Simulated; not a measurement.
Crystal: AgAu.

```
Au Ag
1.0
     1.45759    0.84154    4.73064
    -1.45759    0.84154    4.73064
     0.00000   -1.68308    4.73064
Au Ag
1 1
Direct
  0.50000 0.50000 0.50000
  0.00000 0.00000 0.00000
```

The cell comes from a database or a generator and needn't be the stable form of this composition.

Base run:

* Program: an electronic-structure code
* Functional: PBEsol
* Potentials or basis: all-electron LAPW, scalar-relativistic
* Cutoff: 242 eV
* Density cutoff: 968 eV
* Basis error allowed: 0.001 eV/atom
* k mesh: 11 × 11 × 11
* Occupations: fermi-dirac, width 0.05 eV
* Spin: no spin polarisation

Its results: pressure -4.8 GPa.

**Question.** The run is repeated on the same cell with these changes: functional from PBEsol to r2SCAN. What comes out?

**Answer.** Pressure -0.3 GPa.

Not every run made on this cell is shown here.

Timing: of two timed runs behind this (inputs of 2 atoms), the shorter needed 53 s of wall time and the longer 82 s, on one thread of Arm Neoverse V2 or Intel Xeon Platinum 8488C (Sapphire Rapids). The hosts were shared, and the program was a development build.
